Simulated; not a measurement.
AlPt3 under changes of volume

One of the cells (14.715 Å³/atom); the others are scaled copies at fixed shape and fractional positions:

```
Pt Al
1.0
     3.88993    0.00000    0.00000
     0.00000    3.88993    0.00000
     0.00000    0.00000    3.88993
Pt Al
3 1
Cartesian
  1.9450 0.0000 1.9450
  1.9450 1.9450 0.0000
  0.0000 1.9450 1.9450
  0.0000 0.0000 0.0000
```

The cell comes from a database or a generator and needn't be the stable form of this composition.

- Program: an electronic-structure code
- Functional: PBE
- Potentials or basis: all-electron LAPW, scalar-relativistic
- Cutoff: 276 eV (chosen from the basis error)
- Basis error allowed: 0.001 eV/atom
- k mesh: 7 × 7 × 7
- Occupations: fermi-dirac, width 0.05 eV
- Spin: no spin polarisation

```csv
volume (Å³/atom),energy over the lowest point (meV/atom),pressure (GPa)
13.832,81.79,23.5
14.127,45.00,16.7
14.421,19.96,10.7
14.715,5.35,5.4
15.009,0.00,0.6
15.304,2.85,-3.6
15.598,?,?
```

Task: What does the run at 15.598 Å³/atom give?

Result: Energy over the lowest point 12.97 meV/atom; pressure -7.3 GPa.

Worked out: A Birch-Murnaghan fit of order 3 (a polynomial in V^(-2/3)) to the other rows has its minimum at 15.05 Å³/atom with B0 = V·E''(V) = 226 GPa and B' = 4.9. It gives 13.06 meV/atom at 15.598 Å³/atom, against the run's 12.97, and -dE/dV = -7.4 GPa, against -7.3.

Energies are extrapolated to zero smearing.

Timing: 7 timed runs behind this (PBE single point; inputs of 4 atoms) took 7 to 7.6 s of wall time each (median 7.3 s), on 2 threads of AMD EPYC 9R45 (Zen 5). Launch command: `dft run input.yaml --threads 2 --pin off --max-ram 6144MiB --backend cpu --events-out ev --progress --plain --runs-dir out`. The hosts were shared with other jobs. The program was a development build.
